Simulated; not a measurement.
SiOs:

```
Os Si
1.0
     2.93779    0.00000    0.00000
     0.00000    2.93779    0.00000
     0.00000    0.00000    2.93779
Os Si
1 1
Direct
  0.00000 0.00000 0.00000
  0.50000 0.50000 0.50000
```

The cell comes from a database or a generator and needn't be the stable form of this composition.

- Program: an electronic-structure code
- Task: relaxation of cell and atoms
- Functional: PBE
- Potentials or basis: SPMS NC
- Cutoff: 435 eV (not typed: the program's choice for these potentials)
- k mesh: 9 × 9 × 9
- Occupations: gaussian, width 0.1 eV
- Spin: no spin polarisation

At the start: volume 12.68 Å³/atom.

Q: Where does the relaxation end?

A: It ends after 7 steps and the volume is 12.93 Å³/atom (+2.0 %); space group Pm-3m (No. 221, to 0.05 Å).

Step by step:
| step | energy change (eV) | largest force (eV/Å) | volume (Å³) |
| --- | --- | --- | --- |
| 1 | 0.0000 | 0.0000 | 25.35 |
| 2 | -0.0065 | 0.0000 | 26.08 |
| 3 | -0.0085 | 0.0000 | 25.87 |
| 4 | -0.0085 | 0.0000 | 25.86 |
| 5 | -0.0094 | 0.0000 | 25.86 |
| 6 | -0.0094 | 0.0000 | 25.87 |
| 7 | -0.0094 | 0.0000 | 25.87 |

Final structure:
```cif
data_structure
_symmetry_space_group_name_H-M 'P 1'
_symmetry_Int_Tables_number 1
_cell_length_a 2.9574
_cell_length_b 2.9574
_cell_length_c 2.9574
_cell_angle_alpha 90.000
_cell_angle_beta 90.000
_cell_angle_gamma 90.000
_cell_volume 25.87
loop_
_atom_site_label
_atom_site_type_symbol
_atom_site_fract_x
_atom_site_fract_y
_atom_site_fract_z
_atom_site_occupancy
Os1 Os 0.00000 0.00000 0.00000 1
Si1 Si 0.50000 0.50000 0.50000 1
```

Caveat: the plane-wave basis is chosen anew once the cell has moved, so the energies of steps on either side of that aren't comparable.

Time and hardware: the PBE cell relaxation behind this (2 atoms in its input) took 3.5 s (wall time) on one thread of AMD EPYC 7B13 (Zen 3), with a peak memory of 0.32 GiB. The command was `dft run input.yaml --threads 1 --pin off --max-ram 2560MiB --backend cpu --events-out ev --progress --plain --runs-dir out`. The host was shared with other jobs. The program was a development build.
